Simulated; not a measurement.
The following input was run with an electronic-structure code.

```yaml
crystal:
  lattice:
    - [4.0771188835, 0.0, 0.0]
    - [-2.0385594418, 3.3294534149, -0.0307027772]
    - [0.0, -0.0624473809, 6.7474816966]
  atoms:
    - { symbol: Hf, position: [0.0014830821, 0.0029661643, 0.0014299118] }
    - { symbol: Te, position: [0.3242510981, 0.6485022062, 0.2528145207] }
    - { symbol: Te, position: [0.6742658197, 0.3485316295, 0.7457555675] }
basis:
  ecutwfc: 420
kpoints:
  mp_grid: { grid: [12, 12, 6] }
hamiltonian:
  xc: pbe
scf:
  occupations: { method: gaussian, width: 0.1 }
output:
  forces: true
  stress: true
  eigenvalues: true
  populations: true
```

It can be run as
```bash
dft run input.yaml --threads 1 --pin off --backend cpu --events-out ev --progress --plain --runs-dir out  # memory cap (--max-ram) not shown
```

Level of theory: DFT PBE, scalar-relativistic, plane waves, PAW.

Part of what the program printed, abridged:

```
Pseudopotentials: kind: paw
Pseudopotential: Hf, paw, valence charge 26, recommended cutoff 420 eV (normal)
Pseudopotential: Te, paw, valence charge 16, recommended cutoff 420 eV (normal)
Functional definition: PBE
Crystal: 3 atoms, lattice volume = 91.586 Å³
Basis set: ecut = 420 eV, 1797 PW (Γ), exchange–correlation on 60×54×96 points (8 copies of the dense FFT grid, shifted against one another)
Bands: 35, of which v1, the nominal top of the filled ones, is band 29 counted from 1 (28 counted from 0)
Symmetry: 2 space group operations
Space group: Cm (ITA 8), of the structure as read, at distance tolerance 4.5e-5 Å
k-points: 242 of 864 (time reversal used)
Initial density: superposition of atomic densities (neutral atoms: chi_scale 0, normalization atom), corrected by the library's trained network
Initial wavefunctions: pseudopotential atomic-orbital guess
Functional: x = pbe(κ = 0.804, μ = 0.21951497), c = pbe(β = 0.06672455)
SCF iter   1: F=—  HF=-29683.572578 eV  |F-HF|=—  |Δ(HF+E_count)|=         —  Δρ=1.35e-3  dr2=1.90e-3  ethr=1.77e-3  ⟨swp⟩=6.0  Hψ=32793  notcnv=0
SCF iter   2: F=—  HF=-29683.573406 eV  |F-HF|=—  |Δ(HF+E_count)|=   8.28e-4  Δρ=7.18e-4  dr2=1.86e-3  ethr=3.28e-6  ⟨swp⟩=2.8  Hψ=17704  notcnv=0
SCF iter   3: F=—  HF=-29683.573064 eV  |F-HF|=—  |Δ(HF+E_count)|=   3.42e-4  Δρ=2.91e-4  dr2=2.77e-4  ethr=3.20e-6  ⟨swp⟩=2.0  Hψ=14729  notcnv=0
SCF iter   4: F=—  HF=-29683.573026 eV  |F-HF|=—  |Δ(HF+E_count)|=   3.82e-5  Δρ=6.48e-5  dr2=6.13e-6  ethr=4.77e-7  ⟨swp⟩=2.0  Hψ=9830  notcnv=0
SCF iter   5: F=—  HF=-29683.573029 eV  |F-HF|=—  |Δ(HF+E_count)|=   3.13e-6  Δρ=1.82e-5  dr2=8.58e-7  ethr=1.06e-8  ⟨swp⟩=2.0  Hψ=14970  notcnv=0
SCF iter   6: F=-29683.573029 eV  HF=-29683.573029 eV  |F-HF|=1.10e-8  |Δ(HF+E_count)|=   3.43e-8  Δρ=5.47e-6  dr2=3.80e-8  ethr=1.72e-10  ⟨swp⟩=7.7  Hψ=41341  notcnv=0
SCF 1 converged in 6 iterations: F = -29683.573029 eV  dr2 = 3.80e-8
SCF converged after 6 iterations
Free energy (F): -29683.573029 eV
Harris-Foulkes:  -29683.573029 eV  (|F-HF|=1.10e-8)
Internal energy: -29683.569054 eV  (E = F + TS)
E sigma→0 (E₀):  -29683.571042 eV
Entropy (-TS):   -0.003975 eV (-1.325 meV/atom)
Fermi energy:    11.106239 eV
--- Per-component energies (eV) ---
  E_band       = -655.538115
  E_kinetic    = 784.125823
  E_local      = -10207.885260  (includes V_loc(G=0)·N_el)
  E_nonlocal   = -1864.143461
  E_hartree    = 5221.468737
  E_xc         = -548.706988
  E_vxc        = -474.669856  (∫ρ·V_xc dr)
  E_paw        = -16252.076835  (= ΣΔE_a)
  E_vpaw       = 664.092444  (= ΣTr[D̂ρ^β])
  E_aug_tail   = -0.000377  (compensation charges beyond the density's cutoff)
  E_ewald      = -6816.350692
  E_smearing   = -0.003975  (= −TS)
--- Forces (eV/Å), atoms counted from 1 ---
  atom   1  Hf     0.00000000    -0.16563312    -0.25551716
  atom   2  Te     0.00000000     0.90227924     0.89764918
  atom   3  Te     0.00000000    -0.73664749    -0.64213127
--- Stress (GPa, compression-positive) ---
       -0.666541       0.000000       0.000000
        0.000000       6.646117       4.961167
        0.000000       4.961166       5.246023
  P = ⅓ Tr σ = 3.7419 GPa (37.419 kbar)
--- Band table (eV; the first three rows and the last of 242) ---
  k-point 0: bands = ["-51.7477", "-25.3815", "-25.3707", "-25.3612", "-25.3464", "-25.3411", "-25.3388", "-25.3287", "-25.3187", "-25.3069", "-25.3013", "-20.3972", "-20.3908", "-20.3554", "-1.7454", "-1.7271", "-1.7219", "-1.7021", "-1.7007", "-1.6909", "-1.6827", "-1.2224", "0.2966", "5.8785", "8.6324", "8.8476", "11.1114", "11.3081", "11.5601", "11.8744", "11.8816", "12.1533", "14.8352", "14.9902", "15.3804"]
  k-point 1: bands = ["-51.7477", "-25.3815", "-25.3707", "-25.3612", "-25.3464", "-25.3411", "-25.3388", "-25.3286", "-25.3187", "-25.3069", "-25.3013", "-20.3972", "-20.3908", "-20.3554", "-1.7459", "-1.7271", "-1.7220", "-1.7021", "-1.7010", "-1.6909", "-1.6827", "-1.1697", "0.1939", "6.1135", "8.6463", "8.8589", "10.4313", "11.2518", "11.5094", "11.8678", "12.0384", "12.2847", "14.9492", "15.2149", "15.4403"]
  k-point 2: bands = ["-51.7477", "-25.3816", "-25.3708", "-25.3613", "-25.3463", "-25.3411", "-25.3388", "-25.3285", "-25.3186", "-25.3069", "-25.3013", "-20.3973", "-20.3908", "-20.3554", "-1.7467", "-1.7271", "-1.7221", "-1.7021", "-1.7014", "-1.6909", "-1.6827", "-1.0394", "-0.0306", "6.7114", "8.6751", "8.8802", "9.3736", "11.1439", "11.4189", "11.8540", "12.0562", "12.4581", "15.1905", "15.5310", "15.6399"]
  k-point 241: bands = ["-51.7462", "-25.3803", "-25.3681", "-25.3622", "-25.3460", "-25.3399", "-25.3367", "-25.3260", "-25.3197", "-25.3067", "-25.2991", "-20.4398", "-20.4086", "-20.3617", "-1.7366", "-1.7306", "-1.7167", "-1.7091", "-1.6953", "-1.6940", "-1.6863", "0.2474", "0.3730", "6.7250", "6.9960", "7.9585", "8.5441", "8.8731", "9.4064", "12.5320", "12.6087", "13.2700", "14.6023", "15.4890", "17.2561"]
--- Löwdin populations: 3 sites ---
  site symbol q [e]
     0     Hf     25.6280
     1     Te     16.1027
     2     Te     16.1139
  spilling = 0.002678 (of n_electrons = 58.000000)
```

The run converged.

Spin–orbit coupling is left out, which can shift energies with elements as heavy as these. The cell holds layers, and where no dispersion correction was added their binding is poorly described.

The PBE single point behind this (3 atoms in its input) took 71 s of wall time on one thread (processor not recorded). The program was a development build.
